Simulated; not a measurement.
## Ti₂Co (Fd-3m): electronic heat capacity from the density of states

The calculation used an electronic-structure code, DFT PBE, scalar-relativistic, plane waves, PAW.

Cutoff 420 eV; k points 10×10×10 on the computed 6-atom cell (Γ-centred); Gaussian smearing, width 0.10 eV; collinear spin from starting moments 0 0 0 0 1.41 1.41 μB.

Relaxed cell: Fd-3m, a = 7.112 Å, b = 7.112 Å, c = 7.112 Å, α = 90.00°, β = 90.00°, γ = 90.00°, 6 atoms in the primitive cell. Whether it is the stable form of this composition wasn't checked.

The density of states at the Fermi level is 11.791 states/eV in the cell of 6 atoms (2 formula units; both spins, tetrahedra on a 15×15×15 mesh). The run ends with a moment of 2.28 μB a cell (largest on a site 1.28 μB), and the figure is for this state; a paramagnetic sample can have a quite different one. Another magnetic order, if the compound takes it, can change N(E_F) and the shape of the cell a good deal.

Problem. What Sommerfeld coefficient does this give?

Solution. Per formula unit N(E_F) = 5.895 states/eV. γ = (π²/3) k_B² N(E_F) N_A = 2.357 mJ/(mol K²) per state/eV, so γ = 13.9 mJ/(mol K²), a mole of formula units. This is the bare band result: a measured γ of the same phase and magnetic order is as a rule larger by a factor 1 + λ from phonons and spin fluctuations. N(E_F) at one energy is sensitive to the mesh where the density of states has sharp peaks.

Only this magnetic start was tried.

A run of the calculation behind this (6 atoms in its input, 2 SCF iterations) took 60 s of wall time on one thread of Intel Xeon 6975P-C (Granite Rapids), with a peak memory of 0.82 GiB. Command: `dft run input.yaml --threads 1 --pin off --max-ram 2560MiB --backend cpu --events-out ev --progress --plain --runs-dir out`. The host was shared, and the program was a development build.
